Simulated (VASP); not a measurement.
# CdO (Fm-3m) in VASP: notebook, part 2 of 3

VASP 6.6.1.

## (4) Band structure, PBE0

File POSCAR:

```
CdO                                     
1.0
    0.0000000000      2.3523961159      2.3523961159
    2.3523961159      0.0000000000      2.3523961159
    2.3523961159      2.3523961159      0.0000000000
  Cd              O             
     1     1
Direct
     0.0000000000000000    0.0000000000000000    0.0000000000000000
     0.5000000000000000    0.5000000000000000    0.5000000000000000
```

File INCAR.step1:

```
SYSTEM = CdO
PREC     = Accurate       ! precision mode
ENCUT    = 520            ! plane-wave cutoff, eV
EDIFF    = 1E-5           ! SCF threshold, eV
ISMEAR   = 0              ! smearing method
SIGMA    = 0.03           ! smearing width, eV
LREAL    = .FALSE.        ! projectors in reciprocal space
LASPH    = .TRUE.         ! aspherical terms in the spheres
NELM     = 80             ! most SCF steps
ALGO     = Normal         ! electronic algorithm
ISIF     = 2              ! what is computed and relaxed
LWAVE    = .TRUE.         ! write WAVECAR
LCHARG   = .FALSE.        ! write CHGCAR
NBANDS   = 16             ! bands
KPAR     = 2            
GGA      = PE             ! functional
```

File INCAR.step2:

```
SYSTEM = CdO
PREC     = Accurate       ! precision mode
ENCUT    = 520            ! plane-wave cutoff, eV
EDIFF    = 1E-6           ! SCF threshold, eV
ISMEAR   = 0              ! smearing method
SIGMA    = 0.03           ! smearing width, eV
LREAL    = .FALSE.        ! projectors in reciprocal space
LASPH    = .TRUE.         ! aspherical terms in the spheres
NELM     = 80             ! most SCF steps
ALGO     = Normal         ! electronic algorithm
ISIF     = 2              ! what is computed and relaxed
LWAVE    = .FALSE.        ! write WAVECAR
LCHARG   = .FALSE.        ! write CHGCAR
GGA      = PE             ! functional
LHFCALC  = .TRUE.         ! exact exchange
AEXX     = 0.25           ! exact-exchange fraction
PRECFOCK = Fast         
HFRCUT   = -1           
NBANDS   = 16             ! bands
KPAR     = 2            
ISTART   = 1
```

File KPOINTS:

```
regular mesh
0
G
  6 6 6
  0 0 0
```

File KPOINTS_OPT:

```
explicit points
9
Reciprocal
 0.0000000000  0.0000000000  0.0000000000 1
 0.3750000000  0.3750000000  0.7500000000 1
 0.5000000000  0.5000000000  0.5000000000 1
 0.6250000000  0.2500000000  0.6250000000 1
 0.5000000000  0.2500000000  0.7500000000 1
 0.5000000000  0.0000000000  0.5000000000 1
 0.4000000000  0.0000000000  0.4000000000 1
 0.4250000000  0.0000000000  0.4250000000 1
 0.4500000000  0.0000000000  0.4500000000 1
```

Potentials or basis: VASP PAW PBE potentials, release 64 (Cd, O).

The run is started by

```console
cat potpaw_PBE.64/Cd/POTCAR potpaw_PBE.64/O/POTCAR > POTCAR
cp INCAR.step1 INCAR
mpirun -np 2 vasp_std > vasp.out
cp INCAR.step2 INCAR
mpirun -np 2 vasp_std > vasp.out
```

OUTCAR:

```text
SYSTEM = CdO
   PREC = Accurate
   ENCUT = 520
   EDIFF = 1E-6
   ISMEAR = 0
   LREAL = .FALSE.
   LASPH = .TRUE.
   NELM = 80
   ISIF = 2
   GGA = PE
   LHFCALC = .TRUE.
   AEXX = 0.25
   PRECFOCK = Fast
   ISTART = 1

 ion  position               nearest neighbor table
   1  0.000  0.000  0.000-   2 2.35   2 2.35   2 2.35   2 2.35   2 2.35   2 2.35
   2  0.500  0.500  0.500-   1 2.35   1 2.35   1 2.35   1 2.35   1 2.35   1 2.35

  LATTYP: Found a face centered cubic cell.
 ALAT       =     4.7047922318

  Lattice vectors:

 A1 = (   0.0000000000,   2.3523961159,   2.3523961159)
 A2 = (   2.3523961159,   0.0000000000,   2.3523961159)
 A3 = (   2.3523961159,   2.3523961159,   0.0000000000)

Analysis of symmetry for initial positions (statically):
=====================================================================
 Subroutine PRICEL returns:
 Original cell was already a primitive cell.

 Routine SETGRP: Setting up the symmetry group for a
 face centered cubic supercell.

 Subroutine GETGRP returns: Found 48 space group operations
 (whereof 48 operations were pure point group operations)
 out of a pool of 48 trial point group operations.

The static configuration has the point symmetry O_h .

Analysis of symmetry for dynamics (positions and initial velocities):
=====================================================================
 Subroutine PRICEL returns:
 Original cell was already a primitive cell.

 Routine SETGRP: Setting up the symmetry group for a
 face centered cubic supercell.

 Subroutine GETGRP returns: Found 48 space group operations
 (whereof 48 operations were pure point group operations)
 out of a pool of 48 trial point group operations.

The dynamic configuration has the point symmetry O_h .

 Subroutine INISYM returns: Found 48 space group operations
 (whereof 48 operations are pure point group operations),
 and found     1 'primitive' translations

----------------------------------------------------------------------------------------

                                     Primitive cell

  volume of cell :      26.0352

  direct lattice vectors                    reciprocal lattice vectors
     0.000000000  2.352396116  2.352396116    -0.212549237  0.212549237  0.212549237
     2.352396116  0.000000000  2.352396116     0.212549237 -0.212549237  0.212549237
     2.352396116  2.352396116  0.000000000     0.212549237  0.212549237 -0.212549237

  length of vectors
     3.326790491  3.326790491  3.326790491     0.368146078  0.368146078  0.368146078

  position of ions in fractional coordinates (direct lattice)
     0.000000000  0.000000000  0.000000000
     0.500000000  0.500000000  0.500000000

  ion indices of the primitive-cell ions
   primitive index   ion index
                 1           1
                 2           2

----------------------------------------------------------------------------------------

 KPOINTS: regular mesh

Automatic generation of k-mesh.
 Grid dimensions read from file:
 generate k-points for:    6    6    6

 Generating k-lattice:

[... 32 lines left out ...]
 -0.333333  0.333333  0.166667     24.000000
 -0.333333  0.500000  0.166667     12.000000
   k-points           NKPTS =     16   k-points in BZ     NKDIM =    216   number of bands    NBANDS=     16
   number of dos      NEDOS =    301   number of ions     NIONS =      2
   total plane-waves  NPLWV =  21952
   dimension x,y,z NGX =    28 NGY =   28 NGZ =   28
   dimension x,y,z NGXF=    56 NGYF=   56 NGZF=   56
   ions per type =               1   1
   NGX,Y,Z   is equivalent  to a cutoff of  13.99, 13.99, 13.99 a.u.
   NGXF,Y,Z  is equivalent  to a cutoff of  27.98, 27.98, 27.98 a.u.
 SYSTEM =  CdO
   PREC   = accura    normal or accurate (medium, high low for compatibility)
   ISTART =      1    job   : 0-new  1-cont  2-samecut
   ICHARG =      0    charge: 1-file 2-atom 10-const
   ISPIN  =      1    spin polarized calculation?
   LNONCOLLINEAR =      F non collinear calculations
   LSORBIT =      F    spin-orbit coupling
   LASPH  =      T    aspherical Exc in radial PAW
   ENCUT  =  520.0 eV  38.22 Ry    6.18 a.u.   6.19  6.19  6.19*2*pi/ulx,y,z
   NELM   =     80;   NELMIN=  2; NELMDL=  0     # of ELM steps
   EDIFF  = 0.1E-05   stopping-criterion for ELM
   LREAL  =      F    real-space projection
   EDIFFG = 0.1E-04   stopping-criterion for IOM
   NSW    =      0    number of steps for IOM
   IBRION =     -1    ionic relax: 0-MD 1-quasi-New 2-CG
   NFREE  =      0    steps in history (QN), initial steepest desc. (CG)
   ISIF   =      2    stress and relaxation
   ISYM   =      3    0-nonsym 1-usesym 2-fastsym
   POTIM  = 0.5000    time-step for ionic-motion
   TEBEG  =    0.0;   TEEND  =   0.0 temperature during run
   PSTRESS=    0.0 pullay stress
   NELECT =      18.0000    total number of electrons
   NUPDOWN=      -1.0000    fix difference up-down
   EMIN   =  10.00;   EMAX   =-10.00  energy-range for DOS
   EFERMI =   0.00;   METHOD = LEGACY
   ISMEAR =     0;   SIGMA  =   0.03  broadening in eV -4-tet -1-fermi 0-gaus
   EFERMI_NEDOS =   21; number of points for ismear=-14 and -15
   IALGO  =     38    algorithm
   IMIX   =      1    mixing-type and parameters
     AMIX     =   0.40;   BMIX     =  1.00
     AMIX_MAG =   1.60;   BMIX_MAG =  1.00
  volume/ion in A,a.u.               =      13.02        87.85
  Fermi-wavevector in a.u.,A,eV,Ry     =   1.447589  2.735546 28.511190  2.095513
  Thomas-Fermi vector in A             =   2.565526
   LORBIT       =      0    0 simple, 1 ext, 2 COOP (PROOUT), +10 PAW based schemes
   GGA     = PE    functional components
   LHFCALC =     T    Hartree Fock is set to
   PRECFOCK=fast      Normal, Fast or Accurate (Low or Medium for compatibility)
   ENCUT4O =  -1.0   cutoff for four orbital integrals eV
   NKREDX  =     1    reduce k-point grid by
   NKREDY  =     1    reduce k-point grid by
   NKREDZ  =     1    reduce k-point grid by
   AEXX    =    0.2500 exact exchange contribution
   HFSCREEN=    0.0000 screening length (either q_TF or 0.3 A-1)
   HFSCREENC=   0.0000 screening length for correlation (either q_TF or 0.3 A-1)
   ENCUTFOCK=  -1.0 apply spherical cutoff to Coloumb kernel
   IVDW    =     0    specifies the selected vdW correction
   LEPSILON=     F    determine dielectric tensor
   LRPA    =     F    only Hartree local field effects (RPA)
 non-spin polarized calculation
 Gauss-broadening in eV      SIGMA  =   0.03
  energy-cutoff  :      520.00
  volume of cell :       26.04
 maximum number of plane-waves:       725
 NGX is ok and might be reduce to    28
  NGX = 14; NGY = 14; NGZ = 14

 number of electron      18.0000002 magnetization

 Free energy of the ion-electron system (eV)
  ---------------------------------------------------
  ext. energy  EPLUGINS =         0.00000000
  ---------------------------------------------------
  free energy    TOTEN  =       -10.57940485 eV

  energy without entropy =      -10.57940485  energy(sigma->0) =      -10.57940485

 E-fermi :   0.7275     XC(G=0):  -9.1474

 val. band max:        0.5821086070   @ k =   0.5000   0.0000   0.0000
 cond. band min:       2.1295069577   @ k =   0.0000   0.0000   0.0000
 fundamental gap:      1.5473983508
 Fermi energy:         0.7275130854

 k-point     1 :       0.0000    0.0000    0.0000
  band No.  band energies     occupation
      1     -18.3776      2.00000
      2      -6.9489      2.00000
      3      -6.9489      2.00000
      4      -6.9489      2.00000
      5      -6.6928      2.00000
      6      -6.6928      2.00000
[... 281 lines left out ...]
      3      -6.9879      2.00000
      4      -6.7521      2.00000
      5      -6.2529      2.00000
      6      -6.0689      2.00000
[... 8 lines left out ...]
     15      24.5313      0.00000
     16      28.0778      0.00000

------------------------ aborting loop because EDIFF is reached ----------------------------------------

  FORCE on cell =-STRESS in cart. coord.  units (eV):
  Direction    XX          YY          ZZ          XY          YZ          ZX
  --------------------------------------------------------------------------------------
  -------------------------------------------------------------------------------------
  Total        0.2468939      0.2468939      0.2468939      0.0000000      0.0000000     -0.0000000
  in kB       15.1935608     15.1935608     15.1935608      0.0000000      0.0000000     -0.0000000
  external PRESSURE =      15.1935608 kB  Pullay stress =       0.0000000 kB

 VOLUME and BASIS-vectors are now :
 -----------------------------------------------------------------------------
  energy-cutoff  :      520.00
  volume of cell :       26.04
      direct lattice vectors                 reciprocal lattice vectors
     0.000000000  2.352396116  2.352396116    -0.212549237  0.212549237  0.212549237
     2.352396116  0.000000000  2.352396116     0.212549237 -0.212549237  0.212549237
     2.352396116  2.352396116  0.000000000     0.212549237  0.212549237 -0.212549237

 POSITION                                       TOTAL-FORCE (eV/Angst)
 -----------------------------------------------------------------------------------
      0.00000      0.00000      0.00000        -0.000000      0.000000      0.000000
      2.35240      2.35240      2.35240         0.000000     -0.000000     -0.000000
 -----------------------------------------------------------------------------------
    total drift:                               -0.000000     -0.000000     -0.000000

  FREE ENERGIE OF THE ION-ELECTRON SYSTEM (eV)
  ---------------------------------------------------
  free  energy   TOTEN  =       -10.5794048525 eV

  energy  without entropy=      -10.5794048525  energy(sigma->0) =      -10.57940485
```

Run time: 3.7 min. Hardware: 2 MPI ranks of Intel Xeon 6975P-C (Granite Rapids), shared host; peak memory 0.17 GiB.

Results:

```
Free energy             : -10.5794 eV
Pressure                : 1.5 GPa
Band gap on the k mesh  : 1.55 eV, indirect (least direct gap 2.87 eV)
Band gap along the path : 1.55 eV, indirect (least direct gap 2.87 eV)
```

Levels at points of the mesh, in eV from the valence-band top:
| k point | band 6 | band 7 | band 8 | band 9 | band 10 | band 11 | band 12 | band 13 |
| --- | --- | --- | --- | --- | --- | --- | --- | --- |
| (0.00, 0.00, 0.00) | -7.27 | -1.33 | -1.33 | -1.33 | 1.55 | 17.29 | 19.52 | 19.52 |
| (0.50, 0.00, 0.00) | -6.98 | -4.14 | 0.00 | 0.00 | 6.61 | 10.10 | 14.51 | 14.51 |
| (0.50, 0.50, 0.00) | -6.55 | -4.60 | -2.43 | -2.43 | 6.34 | 11.20 | 13.43 | 16.24 |

Caveat: the PAW data sets were made with another functional, which shifts forces and pressure a little.

(Part 2 of 3 ends here.)
